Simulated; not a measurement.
# Al$_{3}$GaN$_{4}$: Ga interstitial

Level of theory: DFT PBE, scalar-relativistic, plane waves, PAW. Settings: 420 eV cutoff, 2×2×2 k-mesh, shifted by half a step, Gaussian smearing of 0.01 eV, collinear spin in charge 0, +2 alone.

Host crystal, relaxed:

```
CELL_PARAMETERS angstrom
4.43865 0.00000 0.00000
0.00000 4.43865 0.00000
0.00000 0.00000 4.43865
ATOMIC_POSITIONS crystal
Al 0.50000 0.50000 0.00000
Al 0.50000 0.00000 0.50000
Al 0.00000 0.50000 0.50000
Ga 0.00000 0.00000 0.00000
N 0.74405 0.74405 0.25595
N 0.74405 0.25595 0.74405
N 0.25595 0.74405 0.74405
N 0.25595 0.25595 0.25595
```

Supercell of 32 atoms, rows in host cell vectors: -1 1 1; 1 -1 1; 1 1 -1. Atoms relax at the host's cell, keeping the symmetry that the supercell leaves at the site. The cell is small, so energies carry finite-size errors of tenths of an eV. The host's Kohn–Sham gap is 3.30 eV.

Starting moments were lost in some runs.

Defect: Ga interstitial, charge 0.

Command:

```bash
dft run input.yaml --threads 4 --pin off --max-ram 10240MiB --backend cpu --events-out ev --progress --plain --runs-dir out
```

The input:

```yaml
crystal:
  lattice:
    - [-4.4386454926, 4.4386454926, 4.4386454926]
    - [4.4386454926, -4.4386454926, 4.4386454926]
    - [4.4386454926, 4.4386454926, -4.4386454926]
  atoms:
    - { symbol: Al, position: [0.75, 0.75, 0.5] }
    - { symbol: Al, position: [0.25, 0.25, 0.5] }
    - { symbol: Al, position: [0.25, 0.75, 0.0] }
    - { symbol: Al, position: [0.75, 0.25, 0.0] }
    - { symbol: Al, position: [0.75, 0.5, 0.75] }
    - { symbol: Al, position: [0.25, 0.0, 0.75], spin: 0.091 }
    - { symbol: Al, position: [0.25, 0.5, 0.25], spin: 0.091 }
    - { symbol: Al, position: [0.75, 0.0, 0.25] }
    - { symbol: Al, position: [0.5, 0.25, 0.25], spin: 0.091 }
    - { symbol: Al, position: [0.0, 0.75, 0.25] }
    - { symbol: Al, position: [0.0, 0.25, 0.75], spin: 0.091 }
    - { symbol: Al, position: [0.5, 0.75, 0.75] }
    - { symbol: Ga, position: [0.0, 0.5, 0.5] }
    - { symbol: Ga, position: [0.5, 0.0, 0.5] }
    - { symbol: Ga, position: [0.5, 0.5, 0.0], spin: 0.091 }
    - { symbol: Ga, position: [0.0, 0.0, 0.0], spin: 0.091 }
    - { symbol: "N", position: [0.5, 0.5, 0.7440501726] }
    - { symbol: "N", position: [0.0, 0.0, 0.7440501726], spin: 0.091 }
    - { symbol: "N", position: [1.0, 0.5, 0.2440501726] }
    - { symbol: "N", position: [0.5, 1.0, 0.2440501726] }
    - { symbol: "N", position: [0.5, 0.7440501726, 0.5] }
    - { symbol: "N", position: [1.0, 0.2440501726, 0.5] }
    - { symbol: "N", position: [0.0, 0.7440501726, 0.0] }
    - { symbol: "N", position: [0.5, 0.2440501726, 1.0], spin: 0.091 }
    - { symbol: "N", position: [0.7440501726, 0.5, 0.5] }
    - { symbol: "N", position: [0.2440501726, 1.0, 0.5] }
    - { symbol: "N", position: [0.2440501726, 0.5, 1.0], spin: 0.091 }
    - { symbol: "N", position: [0.7440501726, 0.0, 0.0] }
    - { symbol: "N", position: [0.2559498274, 0.2559498274, 0.2559498274], spin: 0.091 }
    - { symbol: "N", position: [0.7559498274, 0.7559498274, 0.2559498274] }
    - { symbol: "N", position: [0.7559498274, 0.2559498274, 0.7559498274] }
    - { symbol: "N", position: [0.2559498274, 0.7559498274, 0.7559498274] }
    - { symbol: Ga, position: [0.25, 0.25, 0.0], spin: 0.091 }
  host:
    lattice:
      - [4.4386454926, 0.0, 0.0]
      - [0.0, 4.4386454926, 0.0]
      - [0.0, 0.0, 4.4386454926]
    atoms:
      - { symbol: Al, position: [0.5, 0.5, 0.0] }
      - { symbol: Al, position: [0.5, 0.0, 0.5] }
      - { symbol: Al, position: [0.0, 0.5, 0.5] }
      - { symbol: Ga, position: [0.0, 0.0, 0.0] }
      - { symbol: "N", position: [0.7440501726, 0.7440501726, 0.2559498274] }
      - { symbol: "N", position: [0.7440501726, 0.2559498274, 0.7440501726] }
      - { symbol: "N", position: [0.2559498274, 0.7440501726, 0.7440501726] }
      - { symbol: "N", position: [0.2559498274, 0.2559498274, 0.2559498274] }
basis:
  ecutwfc: 420
  xc_grid: 2
kpoints:
  mp_grid: { grid: [2, 2, 2], shift: [0.5, 0.5, 0.5] }
hamiltonian:
  xc: pbe
scf:
  occupations: { method: gaussian, width: 0.01 }
output:
  forces: true
  stress: false
  eigenvalues: true
  populations: true
  charged_corrections:
    defect_position: [0.25, 0.25, 0.0]
    epsilon: [[9.1199, 0.0, 0.0], [0.0, 9.1199, 0.0], [0.0, 0.0, 9.1199]]
  write_density: true
  write_potential: true
  elf: true
  volumetric_format: npy
magnetization:
  spin_polarized: true
relax:
  adjacent_minimum: "off"
  f_tol: 0.025
  max_steps: 45
```

From the output:

```
Warning: RAYON_NUM_THREADS=4 ignored (pool sized by the plan → 4); use --threads N
Crystal: 33 atoms, lattice volume = 349.793 Å³
Basis set: ecut = 420 eV, 6819 PW (Γ), exchange–correlation on 108×108×108 points (8 copies of the dense FFT grid, shifted against one another)
Bands: 125, of which v1, the nominal top of the filled ones, is band 91 counted from 1 (90 counted from 0)
Symmetry: 8 space group operations
Space group: I-42m (ITA 121), of the structure as read, at distance tolerance 7.0e-5 Å
k-points: 3 of 8 (time reversal used)
relax step   1: F+E_penalty+E_count = -31530.69187774 eV  Δ(F+E_penalty+E_count) = +0.000e0 eV  max|allowed force component| = 4.910e0 eV/Å  Δτ_max = 0.0000 Å
relax step   2: F+E_penalty+E_count = -31533.10819802 eV  Δ(F+E_penalty+E_count) = -2.416e0 eV  max|allowed force component| = 2.273e0 eV/Å  Δτ_max = 0.0849 Å
relax step   3: F+E_penalty+E_count = -31534.01456414 eV  Δ(F+E_penalty+E_count) = -9.064e-1 eV  max|allowed force component| = 2.377e-1 eV/Å  Δτ_max = 0.0918 Å
relax step   4: F+E_penalty+E_count = -31533.98633231 eV  Δ(F+E_penalty+E_count) = +2.823e-2 eV  max|allowed force component| = 3.646e-1 eV/Å  Δτ_max = 0.0454 Å
relax step   5: F+E_penalty+E_count = -31534.03860426 eV  Δ(F+E_penalty+E_count) = -2.404e-2 eV  max|allowed force component| = 1.518e-1 eV/Å  Δτ_max = 0.0223 Å
relax step   6: F+E_penalty+E_count = -31534.05130332 eV  Δ(F+E_penalty+E_count) = -1.270e-2 eV  max|allowed force component| = 1.678e-1 eV/Å  Δτ_max = 0.0464 Å
relax step   7: F+E_penalty+E_count = -31534.05840835 eV  Δ(F+E_penalty+E_count) = -7.105e-3 eV  max|allowed force component| = 9.590e-2 eV/Å  Δτ_max = 0.0535 Å
relax step   8: F+E_penalty+E_count = -31534.06185882 eV  Δ(F+E_penalty+E_count) = -3.450e-3 eV  max|allowed force component| = 5.050e-2 eV/Å  Δτ_max = 0.0230 Å
relax step   9: F+E_penalty+E_count = -31534.06399037 eV  Δ(F+E_penalty+E_count) = -2.132e-3 eV  max|allowed force component| = 1.784e-2 eV/Å  Δτ_max = 0.0076 Å
relax step  10: F+E_penalty+E_count = -31534.06399037 eV  Δ(F+E_penalty+E_count) = -1.462e-9 eV  max|allowed force component| = 1.784e-2 eV/Å  Δτ_max = 0.0000 Å
SCF converged after 2 iterations
Free energy (F): -31534.063990 eV
E sigma→0 (E₀):  -31534.063968 eV
Fermi energy:    11.638447 eV
```

The relaxation gained 3.37 eV in 10 steps. It took 3 min on 4 threads of Arm Neoverse V1 (shared host), peak memory 1.2 GiB.